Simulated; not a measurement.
Input, command and steps of a relaxation.

```yaml
crystal:
  lattice:
    - [-2.029744828, 2.029744828, 3.3684030009]
    - [2.029744828, -2.029744828, 3.3684030009]
    - [2.029744828, 2.029744828, -3.3684030009]
  atoms:
    - { symbol: Sr, position: [0.0, 0.0, 0.0] }
    - { symbol: C, position: [0.4079580037, 0.4079580037, 0.0] }
    - { symbol: C, position: [0.5920419963, 0.5920419963, 0.0] }
basis:
  ecutwfc: 500
kpoints:
  mp_grid: { grid: [10, 10, 10] }
hamiltonian:
  xc: r2scan
scf:
  occupations: { method: gaussian, width: 0.02 }
output:
  forces: true
  stress: true
  eigenvalues: true
relax:
  adjacent_minimum: "off"
  f_tol: 0.01
  max_steps: 30
  cell: { stress_tol: 0.1, fix: [volume] }
```

```bash
dft run input.yaml --threads 1 --pin off --max-ram 2560MiB --backend cpu --events-out ev --progress --plain --runs-dir out
```

The calculation used DFT r2SCAN, scalar-relativistic, plane waves, PAW.

The volume is held at 0.97 times that of the relaxed cell.

Of 5 frames 4 are shown, positions in Å and forces in eV/Å; the SCF threshold varies from step to step. Steps run on the plane waves of an earlier cell, with a Pulay correction in the pressure. The basis is chosen afresh for the last frame, the zero of the energies, and at times for earlier ones too; energy and pressure step there, also at an unchanged geometry.

```xyz
3
Lattice="-2.0297 2.0297 3.3684 2.0297 -2.0297 3.3684 2.0297 2.0297 -3.3684" Properties=species:S:1:pos:R:3:forces:R:3 pbc="T T T" step=1 free_energy_over_end_meV_per_atom=1.84 pressure_GPa=2.71
Sr    0.0000    0.0000    0.0000    0.0000    0.0000    0.0000
C     0.0000    0.0000    2.7483    0.0000    0.0000   -0.9165
C     0.0000    0.0000    3.9885    0.0000    0.0000    0.9165
3
Lattice="-2.0232 2.0232 3.3901 2.0232 -2.0232 3.3901 2.0232 2.0232 -3.3901" Properties=species:S:1:pos:R:3:forces:R:3 pbc="T T T" step=2 free_energy_over_end_meV_per_atom=0.15 pressure_GPa=1.73
Sr    0.0000    0.0000    0.0000    0.0000    0.0000    0.0000
C     0.0000    0.0000    2.7651    0.0000    0.0000   -0.1355
C     0.0000    0.0000    4.0151    0.0000    0.0000    0.1355
3
Lattice="-2.0269 2.0269 3.3779 2.0269 -2.0269 3.3779 2.0269 2.0269 -3.3779" Properties=species:S:1:pos:R:3:forces:R:3 pbc="T T T" step=3 free_energy_over_end_meV_per_atom=0.02 pressure_GPa=1.64
Sr    0.0000    0.0000    0.0000    0.0000    0.0000    0.0000
C     0.0000    0.0000    2.7519    0.0000    0.0000    0.0437
C     0.0000    0.0000    4.0038    0.0000    0.0000   -0.0437
3
Lattice="-2.0260 2.0260 3.3808 2.0260 -2.0260 3.3808 2.0260 2.0260 -3.3808" Properties=species:S:1:pos:R:3:forces:R:3 pbc="T T T" step=5 free_energy_over_end_meV_per_atom=0.00 pressure_GPa=1.66
Sr    0.0000    0.0000    0.0000    0.0000    0.0000    0.0000
C     0.0000    0.0000    2.7551    0.0000    0.0000   -0.0001
C     0.0000    0.0000    4.0065    0.0000    0.0000    0.0001
```

It took 52 s on 1 thread of Intel(R) Xeon(R) Platinum 8488C (Sapphire Rapids), with other jobs on the host, peak memory 0.64 GiB.